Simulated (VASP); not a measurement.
# BN (F-43m) in VASP: further runs

Runs on BN. Level: LDA. Tasks: single point, relaxation of cell and atoms.

Program: VASP 6.6.1. These are calculated values, not measurements. Logs are shortened: lines on timing, memory, paths and dates and some standing lists are left out, and cuts for length are marked.

**Measured values to compare with.**

A printed reference work, monograph reports, for a bulk crystal of BN at 300 K: band gap 6.4 eV (indirect).

The runs below are set against these values where they give the same quantity.

**1. The cell of the first run**

It takes space group F-43m (No. 216, cubic). The conventional cell has a = 3.581 Å, b = 3.581 Å, c = 3.581 Å, α = 90.00°, β = 90.00°, γ = 90.00°. Within 2.1 Å of B (site symmetry -43m) lie 4 N at 1.55 Å. Within 2.1 Å of N (site symmetry -43m) lie 4 B at 1.55 Å.

**2. Single point, LDA**

Input file INCAR:

```
SYSTEM = BN
PREC = Accurate ; ENCUT = 600
EDIFF = 1E-6 ; ISMEAR = 0
SIGMA = 0.01 ; LREAL = .FALSE.
LASPH = .TRUE. ; NELM = 120
ALGO = Normal ; ISIF = 2
LWAVE = .FALSE. ; LCHARG = .FALSE.
NBANDS = 11 ; GGA_COMPAT = .FALSE.
```

Input file KPOINTS:

```
regular mesh
0
G
  12 12 12
  0 0 0
```

Input file POSCAR:

```
BN
1.0
    0.0000000000      1.7902747013      1.7902747013
    1.7902747013      0.0000000000      1.7902747013
    1.7902747013      1.7902747013      0.0000000000
B N
1 1
Direct
    0.0000000000      0.0000000000      0.0000000000
    0.7500000000      0.7500000000      0.7500000000
```

Potentials or basis: VASP PAW LDA potentials, release 64 (B, N).

The run is started by

```console
$ cat potpaw_LDA.64/B/POTCAR potpaw_LDA.64/N/POTCAR > POTCAR
$ mpirun -np 1 vasp_std > vasp.out
```

OUTCAR:

```text
SYSTEM = BN
   PREC = Accurate
   ENCUT = 600
   EDIFF = 1E-6
   ISMEAR = 0
   LREAL = .FALSE.
   LASPH = .TRUE.
   NELM = 120
   ISIF = 2

 ion  position               nearest neighbor table
   1  0.000  0.000  0.000-   2 1.55   2 1.55   2 1.55   2 1.55
   2  0.750  0.750  0.750-   1 1.55   1 1.55   1 1.55   1 1.55

  LATTYP: Found a face centered cubic cell.
 ALAT       =     3.5805494026

  Lattice vectors:

 A1 = (   0.0000000000,   1.7902747013,   1.7902747013)
 A2 = (   1.7902747013,   0.0000000000,   1.7902747013)
 A3 = (   1.7902747013,   1.7902747013,   0.0000000000)

Analysis of symmetry for initial positions (statically):
=====================================================================
 Subroutine PRICEL returns:
 Original cell was already a primitive cell.

 Routine SETGRP: Setting up the symmetry group for a
 face centered cubic supercell.

 Subroutine GETGRP returns: Found 24 space group operations
 (whereof 24 operations were pure point group operations)
 out of a pool of 48 trial point group operations.

The static configuration has the point symmetry T_d .

Analysis of symmetry for dynamics (positions and initial velocities):
=====================================================================
 Subroutine PRICEL returns:
 Original cell was already a primitive cell.

 Routine SETGRP: Setting up the symmetry group for a
 face centered cubic supercell.

 Subroutine GETGRP returns: Found 24 space group operations
 (whereof 24 operations were pure point group operations)
 out of a pool of 48 trial point group operations.

The dynamic configuration has the point symmetry T_d .

 Subroutine INISYM returns: Found 24 space group operations
 (whereof 24 operations are pure point group operations),
 and found     1 'primitive' translations

----------------------------------------------------------------------------------------

                                     Primitive cell

  volume of cell :      11.4760

  direct lattice vectors                    reciprocal lattice vectors
     0.000000000  1.790274701  1.790274701    -0.279286748  0.279286748  0.279286748
     1.790274701  0.000000000  1.790274701     0.279286748 -0.279286748  0.279286748
     1.790274701  1.790274701  0.000000000     0.279286748  0.279286748 -0.279286748

  length of vectors
     2.531830763  2.531830763  2.531830763     0.483738838  0.483738838  0.483738838

  position of ions in fractional coordinates (direct lattice)
     0.000000000  0.000000000  0.000000000
     0.750000000  0.750000000  0.750000000

  ion indices of the primitive-cell ions
   primitive index   ion index
                 1           1
                 2           2

----------------------------------------------------------------------------------------

 KPOINTS: regular mesh

Automatic generation of k-mesh.
 Grid dimensions read from file:
 generate k-points for:   12   12   12

 Generating k-lattice:

  Cartesian coordinates                     Fractional coordinates (reciprocal lattice)
    -0.023273896  0.023273896  0.023273896     0.083333333  0.000000000  0.000000000
     0.023273896 -0.023273896  0.023273896     0.000000000  0.083333333  0.000000000
     0.023273896  0.023273896 -0.023273896     0.000000000  0.000000000  0.083333333

  Length of vectors
     0.040311570  0.040311570  0.040311570

  Shift w.r.t. Gamma in fractional coordinates (k-lattice)
     0.000000000  0.000000000  0.000000000

 Subroutine IBZKPT returns following result:
 ===========================================

 Found     72 irreducible k-points:

 Following reciprocal coordinates:
            Coordinates               Weight
  0.000000  0.000000  0.000000      1.000000
  0.083333  0.000000  0.000000      8.000000
  0.166667  0.000000  0.000000      8.000000
  0.250000  0.000000  0.000000      8.000000
  0.333333  0.000000  0.000000      8.000000
  0.416667  0.000000  0.000000      8.000000
[... 16 lines left out ...]
  0.500000  0.166667  0.000000     24.000000
 -0.416667  0.166667  0.000000     24.000000
 [... further k-points ...]
   k-points           NKPTS =     72   k-points in BZ     NKDIM =     72   number of bands    NBANDS=     11
   number of dos      NEDOS =    301   number of ions     NIONS =      2
   total plane-waves  NPLWV =   8000
   dimension x,y,z NGX =    20 NGY =   20 NGZ =   20
   dimension x,y,z NGXF=    40 NGYF=   40 NGZF=   40
   ions per type =               1   1
   NGX,Y,Z   is equivalent  to a cutoff of  13.13, 13.13, 13.13 a.u.
   NGXF,Y,Z  is equivalent  to a cutoff of  26.26, 26.26, 26.26 a.u.
 SYSTEM =  BN
   PREC   = accura    normal or accurate (medium, high low for compatibility)
   ISTART =      0    job   : 0-new  1-cont  2-samecut
   ICHARG =      2    charge: 1-file 2-atom 10-const
   ISPIN  =      1    spin polarized calculation?
   LNONCOLLINEAR =      F non collinear calculations
   LSORBIT =      F    spin-orbit coupling
   LASPH  =      T    aspherical Exc in radial PAW
   ENCUT  =  600.0 eV  44.10 Ry    6.64 a.u.   5.06  5.06  5.06*2*pi/ulx,y,z
   NELM   =    120;   NELMIN=  2; NELMDL= -5     # of ELM steps
   EDIFF  = 0.1E-05   stopping-criterion for ELM
   LREAL  =      F    real-space projection
   EDIFFG = 0.1E-04   stopping-criterion for IOM
   NSW    =      0    number of steps for IOM
   IBRION =     -1    ionic relax: 0-MD 1-quasi-New 2-CG
   NFREE  =      0    steps in history (QN), initial steepest desc. (CG)
   ISIF   =      2    stress and relaxation
   ISYM   =      2    0-nonsym 1-usesym 2-fastsym
   POTIM  = 0.5000    time-step for ionic-motion
   TEBEG  =    0.0;   TEEND  =   0.0 temperature during run
   PSTRESS=    0.0 pullay stress
   NELECT =       8.0000    total number of electrons
   NUPDOWN=      -1.0000    fix difference up-down
   EMIN   =  10.00;   EMAX   =-10.00  energy-range for DOS
   EFERMI =   0.00;   METHOD = LEGACY
   ISMEAR =     0;   SIGMA  =   0.01  broadening in eV -4-tet -1-fermi 0-gaus
   EFERMI_NEDOS =   21; number of points for ismear=-14 and -15
   IALGO  =     38    algorithm
   IMIX   =      4    mixing-type and parameters
     AMIX     =   0.40;   BMIX     =  1.00
     AMIX_MAG =   1.60;   BMIX_MAG =  1.00
  volume/ion in A,a.u.               =       5.74        38.72
  Fermi-wavevector in a.u.,A,eV,Ry     =   1.451583  2.743094 28.668736  2.107093
  Thomas-Fermi vector in A             =   2.569063
   LORBIT       =      0    0 simple, 1 ext, 2 COOP (PROOUT), +10 PAW based schemes
   GGA     = CA    functional components
   LHFCALC =     F    Hartree Fock is set to
   AEXX    =    0.0000 exact exchange contribution
   IVDW    =     0    specifies the selected vdW correction
   LEPSILON=     F    determine dielectric tensor
   LRPA    =     F    only Hartree local field effects (RPA)
 non-spin polarized calculation
 Gauss-broadening in eV      SIGMA  =   0.01
  energy-cutoff  :      600.00
  volume of cell :       11.48
 maximum number of plane-waves:       392
   NGX = 11   NGY = 11   NGZ = 11

 number of electron       7.9999999 magnetization

 Free energy of the ion-electron system (eV)
  ---------------------------------------------------
  ext. energy  EPLUGINS =         0.00000000
  ---------------------------------------------------
  free energy    TOTEN  =       -19.41630811 eV

  energy without entropy =      -19.41630811  energy(sigma->0) =      -19.41630811

 E-fermi :   7.8567     XC(G=0): -13.2435

 val. band max:        7.7515544651   @ k =   0.0000   0.0000   0.0000
 cond. band min:      12.1290194825   @ k =   0.5000   0.5000   0.0000
 fundamental gap:      4.3774650174
 Fermi energy:         7.8567415573

 k-point     1 :       0.0000    0.0000    0.0000
  band No.  band energies     occupation
      1     -12.6464      2.00000
      2       7.7516      2.00000
      3       7.7516      2.00000
      4       7.7516      2.00000
      5      16.5708      0.00000
      6      16.5708      0.00000
      7      16.5708      0.00000
      8      18.6620      0.00000
      9      32.7878      0.00000
     10      35.8949      0.00000
     11      35.8949      0.00000

 k-point     2 :       0.0833    0.0000    0.0000
  band No.  band energies     occupation
      1     -12.4730      2.00000
      2       6.8286      2.00000
      3       7.5636      2.00000
      4       7.5636      2.00000
      5      16.8402      0.00000
      6      16.8543      0.00000
      7      16.8543      0.00000
      8      19.1743      0.00000
      9      32.4630      0.00000
     10      33.5055      0.00000
     11      33.5055      0.00000

 k-point     3 :       0.1667    0.0000    0.0000
  band No.  band energies     occupation
      1     -11.9584      2.00000
      2       4.6973      2.00000
      3       7.1077      2.00000
      4       7.1077      2.00000
      5      17.2753      0.00000
      6      17.5092      0.00000
      7      17.5092      0.00000
      8      20.3957      0.00000
      9      31.7635      0.00000
     10      31.9093      0.00000
     11      31.9093      0.00000

 k-point     4 :       0.2500    0.0000    0.0000
  band No.  band energies     occupation
      1     -11.1242      2.00000
      2       2.1831      2.00000
      3       6.5836      2.00000
      4       6.5836      2.00000
      5      17.6821      0.00000
      6      18.1274      0.00000
      7      18.1274      0.00000
      8      21.6126      0.00000
      9      31.2065      0.00000
     10      31.4982      0.00000
     11      31.4982      0.00000

 k-point     5 :       0.3333    0.0000    0.0000
  band No.  band energies     occupation
      1     -10.0288      2.00000
      2      -0.2680      2.00000
      3       6.1380      2.00000
      4       6.1380      2.00000
      5      18.0292      0.00000
      6      18.4350      0.00000
      7      18.4350      0.00000
      8      22.4540      0.00000
      9      31.0301      0.00000
     10      32.3161      0.00000
     11      32.3161      0.00000
[... 211 lines left out ...]
 k-point    21 :       0.3333    0.1667    0.0000
  band No.  band energies     occupation
      1     -10.2091      2.00000
      2       1.5789      2.00000
      3       4.8797      2.00000
      4       5.2247      2.00000
      5      15.8833      0.00000
      6      20.3382      0.00000
      7      20.6493      0.00000
      8      20.6808      0.00000
      9      27.3191      0.00000
     10      34.5020      0.00000
     11      36.1522      0.00000

 k-point    22 :       0.4167    0.1667    0.0000
  band No.  band energies     occupation
      1      -9.0937      2.00000
      2      -0.5838      2.00000
      3       4.5595      2.00000
      4       4.6925      2.00000
      5      16.2861      0.00000
      6      20.4359      0.00000
      7      20.7264      0.00000
      8      21.7039      0.00000
      9      28.2128      0.00000
     10      34.2871      0.00000
     11      36.4184      0.00000

 k-point    23 :       0.5000    0.1667    0.0000
  band No.  band energies     occupation
      1      -8.0563      2.00000
      2      -2.2224      2.00000
      3       3.9563      2.00000
      4       4.7700      2.00000
      5      16.6292      0.00000
      6      20.4241      0.00000
      7      20.4695      0.00000
      8      23.0110      0.00000
      9      28.5663      0.00000
     10      34.4631      0.00000
     11      35.5964      0.00000

 k-point    24 :      -0.4167    0.1667    0.0000
  band No.  band energies     occupation
      1      -7.8517      2.00000
      2      -2.5133      2.00000
      3       3.5396      2.00000
      4       5.0970      2.00000
      5      17.0808      0.00000
      6      20.0643      0.00000
      7      20.2950      0.00000
      8      23.6459      0.00000
      9      28.8490      0.00000
     10      33.2880      0.00000
     11      34.7251      0.00000

 [... further k-points ...]

------------------------ aborting loop because EDIFF is reached ----------------------------------------

  FORCE on cell =-STRESS in cart. coord.  units (eV):
  Direction    XX          YY          ZZ          XY          YZ          ZX
  --------------------------------------------------------------------------------------
  -------------------------------------------------------------------------------------
  Total        0.0545260      0.0545260      0.0545260      0.0000000      0.0000000     -0.0000000
  in kB        7.6124574      7.6124574      7.6124574      0.0000000      0.0000000     -0.0000000
  external PRESSURE =       7.6124574 kB  Pullay stress =       0.0000000 kB

 VOLUME and BASIS-vectors are now :
 -----------------------------------------------------------------------------
  energy-cutoff  :      600.00
  volume of cell :       11.48
      direct lattice vectors                 reciprocal lattice vectors
     0.000000000  1.790274701  1.790274701    -0.279286748  0.279286748  0.279286748
     1.790274701  0.000000000  1.790274701     0.279286748 -0.279286748  0.279286748
     1.790274701  1.790274701  0.000000000     0.279286748  0.279286748 -0.279286748

 POSITION                                       TOTAL-FORCE (eV/Angst)
 -----------------------------------------------------------------------------------
      0.00000      0.00000      0.00000         0.000000      0.000000      0.000000
      2.68541      2.68541      2.68541        -0.000000     -0.000000     -0.000000
 -----------------------------------------------------------------------------------
    total drift:                                0.000000      0.000000      0.000000

  FREE ENERGIE OF THE ION-ELECTRON SYSTEM (eV)
  ---------------------------------------------------
  free  energy   TOTEN  =       -19.4163081121 eV

  energy  without entropy=      -19.4163081121  energy(sigma->0) =      -19.41630811
```

It took 6.9 s on 1 thread of Intel Xeon (Emerald Rapids), shared host; peak memory 0.12 GiB.

What came out:

| Quantity | Value |
| --- | --- |
| Free energy | -19.4163 eV |
| Pressure | 0.8 GPa |
| Band gap on the k mesh | 4.38 eV (least direct gap 8.82 eV) |

Levels at points of the mesh, in eV from the valence-band top:
```
           k point  band 1  band 2  band 3  band 4  band 5  band 6  band 7  band 8  band 9
(0.00, 0.00, 0.00)  -20.40    0.00    0.00    0.00    8.82    8.82    8.82   10.91   25.04
(0.50, 0.00, 0.00)  -15.98  -10.98   -2.00   -2.00   10.59   10.72   10.72   15.31   23.50
(0.50, 0.50, 0.00)  -14.56   -9.07   -5.07   -5.07    4.38    9.31   18.14   18.14   21.00
```

**3. Relaxation of cell and atoms, LDA**

This run uses another cell than the first one, of 5.91 Å³/atom.

Input file INCAR:

```
  PREC = Accurate
  ENCUT = 600
  EDIFF = 1E-7
  ISMEAR = 0
  SIGMA = 0.1
  LREAL = F
  LASPH = T
  NELM = 120
  ALGO = Normal
  ISIF = 3
  LWAVE = F
  LCHARG = F
  GGA = CA
  IBRION = 2
  NSW = 100
  EDIFFG = -0.05
  GGA_COMPAT = F
  NELMIN = 4
```

Input file KPOINTS:

```
regular mesh
0
Gamma
  10 10 10
```

Input file POSCAR:

```
BN
1.0
    0.0000000000      1.8075000000      1.8075000000
    1.8075000000      0.0000000000      1.8075000000
    1.8075000000      1.8075000000      0.0000000000
B N
1 1
Direct
    0.0000000000      0.0000000000      0.0000000000
    0.7500000000      0.7500000000      0.7500000000
```

Potentials or basis: VASP PAW LDA potentials, release 64 (B, N).

The run is started by

```console
$ cat potpaw_LDA.64/B/POTCAR potpaw_LDA.64/N/POTCAR > POTCAR
$ mpirun -np 1 vasp_std > vasp.out
```

OUTCAR:

```text
PREC = Accurate
   ENCUT = 600
   EDIFF = 1E-7
   ISMEAR = 0
   LREAL = F
   LASPH = T
   NELM = 120
   ISIF = 3
   GGA = CA
   IBRION = 2
   NSW = 100
   EDIFFG = -0.05
   NELMIN = 4

 ion  position               nearest neighbor table
   1  0.000  0.000  0.000-   2 1.57   2 1.57   2 1.57   2 1.57
   2  0.750  0.750  0.750-   1 1.57   1 1.57   1 1.57   1 1.57

  LATTYP: Found a face centered cubic cell.
 ALAT       =     3.6150000000

  Lattice vectors:

 A1 = (   0.0000000000,   1.8075000000,   1.8075000000)
 A2 = (   1.8075000000,   0.0000000000,   1.8075000000)
 A3 = (   1.8075000000,   1.8075000000,   0.0000000000)

Analysis of symmetry for initial positions (statically):
=====================================================================
 Subroutine PRICEL returns:
 Original cell was already a primitive cell.

 Routine SETGRP: Setting up the symmetry group for a
 face centered cubic supercell.

 Subroutine GETGRP returns: Found 24 space group operations
 (whereof 24 operations were pure point group operations)
 out of a pool of 48 trial point group operations.

The static configuration has the point symmetry T_d .

[... 169 lines left out ...]
  Total       -0.7613187     -0.7613187     -0.7613187      0.0000000     -0.0000000      0.0000000
  in kB     -103.2790309   -103.2790309   -103.2790309      0.0000000     -0.0000000      0.0000000
  external PRESSURE =    -103.2790309 kB  Pullay stress =       0.0000000 kB
[... 59 lines left out ...]
--------------------------------------- Ionic step        3  -------------------------------------------

 number of electron       7.9999999 magnetization

 Free energy of the ion-electron system (eV)
  ---------------------------------------------------
  ext. energy  EPLUGINS =         0.00000000
  ---------------------------------------------------
  free energy    TOTEN  =       -19.41725725 eV

  energy without entropy =      -19.41725725  energy(sigma->0) =      -19.41725725

 E-fermi :   8.1497     XC(G=0): -13.2344

 val. band max:        7.7277747107   @ k =   0.0000   0.0000   0.0000
 cond. band min:      12.1032895864   @ k =   0.5000   0.5000   0.0000
 fundamental gap:      4.3755148757
 Fermi energy:         8.1497484208

 k-point     1 :       0.0000    0.0000    0.0000
  band No.  band energies     occupation
      1     -12.6486      2.00000
      2       7.7278      2.00000
      3       7.7278      2.00000
      4       7.7278      2.00000
      5      16.5380      0.00000
      6      16.5380      0.00000
      7      16.5380      0.00000
      8      18.6081      0.00000
[... 243 lines left out ...]
 k-point    24 :       0.4000    0.3000    0.0000
  band No.  band energies     occupation
      1      -8.7502      2.00000
      2       0.9081      2.00000
      3       3.0834      2.00000
      4       3.5218      2.00000
      5      13.7949      0.00000
      6      18.4386      0.00000
      7      23.4025      0.00000
      8      23.4470      0.00000

 [... further k-points ...]

------------------------ aborting loop because EDIFF is reached ----------------------------------------

  FORCE on cell =-STRESS in cart. coord.  units (eV):
  Direction    XX          YY          ZZ          XY          YZ          ZX
  --------------------------------------------------------------------------------------
  -------------------------------------------------------------------------------------
  Total       -0.0041538     -0.0041538     -0.0041538     -0.0000000     -0.0000000      0.0000000
  in kB       -0.5788496     -0.5788496     -0.5788496     -0.0000000     -0.0000000      0.0000000
  external PRESSURE =      -0.5788496 kB  Pullay stress =       0.0000000 kB
[... 17 lines left out ...]
  FREE ENERGIE OF THE ION-ELECTRON SYSTEM (eV)
  ---------------------------------------------------
  free  energy   TOTEN  =       -19.4172572496 eV

  energy  without entropy=      -19.4172572496  energy(sigma->0) =      -19.41725725

 reached required accuracy - stopping structural energy minimisation
```

Wall time 11 s (1 thread of AMD EPYC (Zen 3), shared host); peak memory 0.08 GiB.

What came out:

- Free energy: -19.4173 eV
- Relaxed volume: 5.75 Å³/atom
- Relaxed cell: a = 2.533 Å, b = 2.533 Å, c = 2.533 Å, α = 60.00°, β = 60.00°, γ = 60.00°
- Space group after relaxing (to 0.1 Å): F-43m (No. 216)
- Energy gained by relaxing: 5.2 meV/atom
- Ionic steps: 3
- Pressure after relaxing: -0.1 GPa
- Band gap on the k mesh: 4.38 eV (least direct gap 8.81 eV)

The path:
```
step  energy change (eV)  largest force (eV/Å)  pressure (GPa)  volume (Å³)
   1              0.0000                0.0000          -10.33        11.81
   2              0.0016                0.0000           12.10        11.17
   3             -0.0104                0.0000           -0.06        11.50
```

Final structure:
```
B N
1.0
     0.00000    1.79138    1.79138
     1.79138    0.00000    1.79138
     1.79138    1.79138    0.00000
B N
1 1
Direct
  0.00000 0.00000 0.00000
  0.75000 0.75000 0.75000
```

A k mesh can miss the band edges. LDA usually gives volumes a few per cent too small.

(Part 1 of 2 ends here.)
